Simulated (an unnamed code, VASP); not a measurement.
## One calculation of Mo, two programs

```
Mo
1.0
    -1.55618    1.55618    1.55618
     1.55618   -1.55618    1.55618
     1.55618    1.55618   -1.55618
Mo
1
Direct
  0.00000 0.00000 0.00000
```

Alike in both runs: task relaxation of cell and atoms; functional LDA; k mesh 16 × 16 × 16; occupations gaussian, width 0.1 eV; no spin polarisation.

```csv
,VASP,unnamed code
version,VASP 6.6.1,unnamed code
potentials or method,"VASP PAW LDA potentials, release 64 (Mo_sv)","scalar-relativistic, plane waves, PAW"
plane-wave cutoff (eV),600,420
valence electrons in the cell,14,14
```

```tsv
	VASP	unnamed code	unnamed code less VASP
gap on the k mesh at the Fermi level, each at its own relaxed structure (eV)	none	none	-
relaxed volume (Å³/atom)	15.11	15.05	-0.058
relaxed cell length with the largest relative difference (Å)	2.698	2.694	-0.0034
```

A gap of «none» marks a metal or a gap that the smearing closes. The unnamed code warned: «pseudo_functional_mismatch».

Run times:

|  | VASP | unnamed code |
| --- | --- | --- |
| wall time | not given | 2.2 s |
| run on | 1 core | 4 threads |
| processor | Intel Xeon Platinum 8488C (Sapphire Rapids) | Arm Neoverse V1 |
| launch command | `mpirun -np 1 vasp_std > vasp.out` | `dft run input.yaml --threads 4 --pin off --max-ram 10240MiB --backend cpu --events-out ev --progress --plain --runs-dir out` |

Each run was timed once on a shared host, so it is rough. The unnamed code's time covers its whole relaxation, of 4 steps. The unnamed code was a development build. These times show the scale of the cost.
